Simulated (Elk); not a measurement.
Structure from Materials Project entry mp-22473 (possibly hypothetical), not relaxed further.

A run on NaInSe₂: DFT, PBE, all-electron APW+lo, Dirac cores, scalar-relativistic bands (Elk 11.2.3 with local patches). The input:

```
tasks
  0
  110
  115

xctype
  20

rgkmax
  8.0

gmaxvr
  16.0

lmaxapw
  10

lmaxo
  7

lmaxi
  3

nrmtscf
  2.0

nempty
  8

epspot
  1e-06

epsengy
  1e-05

maxscl
  60

hmaxvr
  6.0

lradstp
  4

swidth
  0.001

mixtype
  0

beta0
  0.05

tforce
  .true.

sppath
  './'

avec
  3.77648181200 2.18035279076 13.13868274115
  -3.77648181200 2.18035279076 13.13868274115
  0.00000000000 -4.36070558151 13.13868274115

atoms
  3
  'Na.in'
  1
  0.500000000000 0.500000000000 0.500000000000   0.000 0.000 0.000
  'In.in'
  1
  0.000000000000 0.000000000000 0.000000000000   0.000 0.000 0.000
  'Se.in'
  2
  0.740741830000 0.740741830000 0.740741830000   0.000 0.000 0.000
  0.259258170000 0.259258170000 0.259258170000   0.000 0.000 0.000

ngridk
  7 7 7
```

Sphere radii set in the species files: Se 2.32, In 2.51, Na 2.13 bohr.

Total energy and RMS change of the potential by loop (first and last loops):

```tsv
loop	E (Ha)	RMS ΔV (Ha)
1	-10907.422495	–
2	-10907.395845	3.59e-01
3	-10907.364894	3.40e-01
4	-10907.330917	3.22e-01
5	-10907.294926	3.05e-01
53	-10906.382834	2.60e-02
54	-10906.378076	2.47e-02
55	-10906.373550	2.34e-02
56	-10906.369247	2.23e-02
57	-10906.365154	2.12e-02
58	-10906.361262	2.01e-02
59	-10906.357561	1.91e-02
60	-10906.354041	–
```

Question: Can this result be used?

Answer: No. The loop stopped after 60 iterations without meeting its targets: with linear mixing, beta0 = 0.05 the potential settles too slowly.

Run time: the Elk run behind this (4 atoms in its input) lasted 8.1 min of wall time on one thread (processor not recorded).
